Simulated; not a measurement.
MnAlGe (P4/nmm)

Computed with DFT PBE, scalar-relativistic, plane waves, PAW.

Cutoff 420 eV; k points 10×10×6 on the computed 6-atom cell (Γ-centred); Gaussian smearing, width 0.10 eV; collinear spin from starting moments 2.14 2.14 0 0 0 0 μB.

The structure is relaxed at this level of theory with its symmetry kept. Whether it is the stable form of this composition wasn't checked.

```cif
data_structure
_symmetry_space_group_name_H-M 'P 1'
_symmetry_Int_Tables_number 1
_cell_length_a 3.8887
_cell_length_b 3.8887
_cell_length_c 5.9150
_cell_angle_alpha 90.000
_cell_angle_beta 90.000
_cell_angle_gamma 90.000
_cell_volume 89.44
loop_
_atom_site_label
_atom_site_type_symbol
_atom_site_fract_x
_atom_site_fract_y
_atom_site_fract_z
_atom_site_occupancy
Mn1 Mn 0.00000 0.00000 0.00000 1
Mn2 Mn 0.50000 0.50000 0.00000 1
Al1 Al 0.50000 0.00000 0.70579 1
Al2 Al 0.00000 0.50000 0.29421 1
Ge1 Ge 0.50000 0.00000 0.27785 1
Ge2 Ge 0.00000 0.50000 0.72215 1
```

```json
{"Space group": "P4/nmm (No. 129)", "Volume per atom": "14.91 Å³", "Formation energy from the elements' standard states (uncorrected)": "-0.191 eV/atom", "Kohn–Sham band gap": "none (metal)", "Density of states at the Fermi level": "2.48 states/eV per cell", "Löwdin character within 0.5 eV of the Fermi level": "Mn 3d 74 %, Ge 4p 9 %, Al 3p 9 %", "Bulk modulus": "117 GPa", "Its pressure derivative": "5.2", "Bader charges (e)": "Mn (2 in the cell) -0.19, Al (2 in the cell) 1.40, Ge (2 in the cell) -1.21", "Total moment": "3.86 μB per cell", "Site moments (μB; atoms counted from 1 over the whole cell)": "Mn (atom 1) 1.94, Mn (atom 2) 1.94, Ge (atom 5) -0.05, Ge (atom 6) -0.05"}
```

Only this magnetic start was tried.

Run times: 12 of the runs behind this took 1.4 s to 6.5 min of wall time each (median 82 s), on 1 to 10 threads of Intel Xeon Platinum 8259CL (Skylake/Cascade Lake) or Intel Xeon at 2.5 GHz (Skylake/Cascade Lake), where recorded. Of these: PBE fixed-volume relaxation (7 runs), 45 to 94 s each on one thread; PBE cell relaxation, 6.4 min on one thread. This isn't a like-for-like benchmark. Some hosts were shared, and the program was a development build.
